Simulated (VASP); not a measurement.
Input of a VASP 6.6.1 run:

File INCAR:

```
PREC = Accurate
ENCUT = 520
EDIFF = 1E-7
ISMEAR = 0
SIGMA = 0.05
LREAL = False
LASPH = True
NELM = 100
ALGO = Fast
ISIF = 2
LWAVE = False
LCHARG = False
GGA = PE
NBANDS = 20
```

Contents of KPOINTS:

```
Automatic mesh
0
Gamma
  9 9 4
```

The input POSCAR:

```
BaMg2As2
1.0
    4.4929835553      0.0000000000      0.0000000000
   -2.2464917776      3.8910378977      0.0000000000
    0.0000000000      0.0000000000      7.7700559800
Ba Mg As
1 2 2
Direct
    0.0000000000      0.0000000000      0.0000000000
    0.6666666667      0.3333333333      0.3772635000
    0.3333333333      0.6666666667      0.6227365000
    0.6666666667      0.3333333333      0.7247647200
    0.3333333333      0.6666666667      0.2752352800
```

Potentials or basis: VASP PAW PBE potentials, release 64 (Ba_sv, Mg, As).

The run is started by

```sh
$ cat potpaw_PBE.64/Ba_sv/POTCAR potpaw_PBE.64/Mg/POTCAR potpaw_PBE.64/As/POTCAR > POTCAR
$ mpirun -np 1 vasp_std > vasp.out
```

Question: Predict the band gap on the k mesh.

Answer: 1.07 eV, indirect (least direct gap 1.37 eV).

Question: Estimate the largest force.

Answer: 0.129 eV/Å.

Question: Estimate the pressure.

Answer: 0.7 GPa.

Forces in eV/Å, atoms in the order of the input:
```
Ba   0.000  0.000  0.000
Mg   0.000  0.000 -0.017
Mg   0.000  0.000  0.017
As   0.000  0.000  0.129
As   0.000  0.000 -0.129
```

Caveat: spin-orbit coupling is left out, which moves the levels of the heavy elements; an odd mesh through Γ misses points on the zone boundary, where band edges often lie.

Time and hardware: the PBE single point behind this (5 atoms in its input) needed 2.2 min of wall time on one MPI rank of Intel Xeon Platinum 8375C (Ice Lake). The host was shared, so the time is rough.
